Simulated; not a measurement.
# ThRu2, one cell by several methods

```
Th Ru
1.0
     0.00000    3.82600    3.82600
     3.82600    0.00000    3.82600
     3.82600    3.82600    0.00000
Th Ru
2 4
Direct
  0.50000 0.50000 0.50000
  0.75000 0.75000 0.75000
  0.12500 0.12500 0.12500
  0.62500 0.12500 0.12500
  0.12500 0.12500 0.62500
  0.12500 0.62500 0.12500
```

Atom numbers follow the list: Th1, Th2, Ru3, Ru4, Ru5, Ru6.

The cell is COD entry 1537794, as deposited and not checked against the literature; nothing was relaxed.

No spin–orbit coupling, which matters for the heavy atoms here.

Methods: DFT, PBE, PAW with the program's default frozen-core files, scalar-relativistic; DFT, PBE, all-electron LAPW, scalar-relativistic.

For PAW: a Γ-centred 6×6×6 k mesh, Fermi–Dirac smearing of 0.05 eV, cutoff 420 eV, no spin polarisation. LAPW targets a basis error of 0.5 meV/atom. The runs share mesh, smearing and spin set-up. Plane-wave (PAW) pressures include the program's estimate of the Pulay term.

Stress and pressure are positive in compression.

Levels count from the Fermi level.

PAW results:

| quantity | PAW |
| --- | --- |
| pressure (GPa) | 1.08 |
| highest filled level at U (eV) | -0.556 |
| lowest empty level at U (eV) | 0.071 |
| highest filled level at Γ (eV) | -0.243 |
| lowest empty level at Γ (eV) | 0.991 |
| highest filled level at W (eV) | -0.667 |
| lowest empty level at W (eV) | 0.277 |

Problem. What does full-potential LAPW give for the same quantities?

Solution. 
```csv
quantity,LAPW
pressure (GPa),1.07
highest filled level at U (eV),-0.556
lowest empty level at U (eV),0.071
highest filled level at Γ (eV),-0.243
lowest empty level at Γ (eV),0.990
highest filled level at W (eV),-0.666
lowest empty level at W (eV),0.277
```

Of two timed runs behind this (inputs of 6 atoms), the shorter took 35 s of wall time and the longer 3 min, on 2 threads (processor not recorded). The program was a development build.
